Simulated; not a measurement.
Runs of the program on TaW. The structure is orthorhombic, space group Cmmm (No. 65). Conventional cell: a = 3.228 Å, b = 4.614 Å, c = 4.521 Å, α = 90.00°, β = 90.00°, γ = 90.00°. W (site symmetry mmm) is surrounded by 4 Ta at 2.78 Å and 4 W at 2.82 Å. Around Ta (site symmetry mmm) lie 4 W at 2.78 Å and 4 Ta at 2.82 Å. The cell comes from a database or a generator and needn't be the stable form of this composition.

```csv
task,level,spin,cell,k mesh,points for each segment of the path,atoms under strain,q mesh,gap on the mesh (eV),pressure (GPa)
single point,PBEsol,off,"atoms moved at random, drawn with an rms of 0.05 Å",10 × 10 × 6,-,-,-,none,-5.0
band structure,PBEsol,"SOC, no magnetisation",as given,10 × 10 × 6,14,-,-,none,-4.9
elastic constants,PBEsol,off,as given,8 × 8 × 6,-,clamped,-,none,(a)
phonons,PBEsol,off,as given,8 × 8 × 6,8,-,2 × 2 × 2,none,-
```

Alike in all rows: potentials or basis built-in PAW; cutoff (eV) 420; smearing fermi-dirac 0.05 eV.

Fill in the values left out.

(a) -5.2.

Caveats: the PAW data sets come from PBE, with cores solved anew for the run's functional, which leaves a small shift of forces and pressure; the cell is more than 3 GPa from zero pressure, which shifts response properties (some runs); elastic constants of metals need much finer meshes, so these are rough (some runs).

A k mesh can miss the band edges, and rows without SOC leave out spin-orbit coupling on Ta, W.

A gap of «none» marks a metal or a gap under the smearing width.

Wall-clock times: PBEsol single point (2 atoms), 8.1 s on one thread; PBEsol elastic-constant run (2 atoms), 16 s on 2 threads; PBEsol band structure with spin-orbit coupling (2 atoms), 20 s on 2 threads; PBEsol phonon run, 67 s on 2 threads. They ran on Intel Xeon Platinum 8375C (Ice Lake) or Intel Xeon at 2.3 GHz. This isn't a like-for-like benchmark. The hosts were shared, and the program was a development build.
